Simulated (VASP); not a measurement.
Here is a VASP 6.6.1 calculation.

Contents of INCAR:

```
PREC = Accurate
ENCUT = 520
EDIFF = 1E-6
ISMEAR = 0
SIGMA = 0.1
LREAL = F
LASPH = T
NELM = 100
ALGO = Normal
ISIF = 2
LWAVE = F
LCHARG = F
GGA = PE
NBANDS = 40
```

The input KPOINTS:

```
regular mesh
0
Gamma
  4 4 6
```

File POSCAR:

```
Al3Ni5
1.0
    3.3456849311     -3.7361477275      0.0000000000
    3.3456849311      3.7361477275      0.0000000000
    0.0000000000      0.0000000000      3.7525895735
Al Ni
3 5
Direct
    0.5000000000      0.5000000000      0.0000000000
    0.7791023289      0.2208976711      0.5000000000
    0.2208976711      0.7791023289      0.5000000000
    0.0000000000      0.0000000000      0.0000000000
    0.0000000000      0.5000000000      0.0000000000
    0.5000000000      0.0000000000      0.0000000000
    0.2756641692      0.2756641692      0.5000000000
    0.7243358308      0.7243358308      0.5000000000
```

Potentials or basis: VASP PAW PBE potentials, release 64 (Al, Ni).

The run is started by

```console
$ cat potpaw_PBE.64/Al/POTCAR potpaw_PBE.64/Ni/POTCAR > POTCAR
$ mpirun -np 1 vasp_std > vasp.out
```

Task: What does it give for the largest force?

Result: 0.008 eV/Å.

Task: Estimate the pressure.

Result: 0.1 GPa.

Forces on the atoms (eV/Å):
```
Al   0.000  0.000  0.000
Al   0.000 -0.008  0.000
Al   0.000  0.008  0.000
Ni   0.000  0.000  0.000
Ni   0.000  0.000  0.000
Ni   0.000  0.000  0.000
Ni  -0.007  0.000  0.000
Ni   0.007  0.000  0.000
```

Spin polarisation is off, so any magnetic state and its effect on volume and gap are missing.

The PBE single point behind this (8 atoms in its input) took 51 s of wall time on one MPI rank of Intel Xeon 6975P-C (Granite Rapids). The host was shared, so the time is rough.
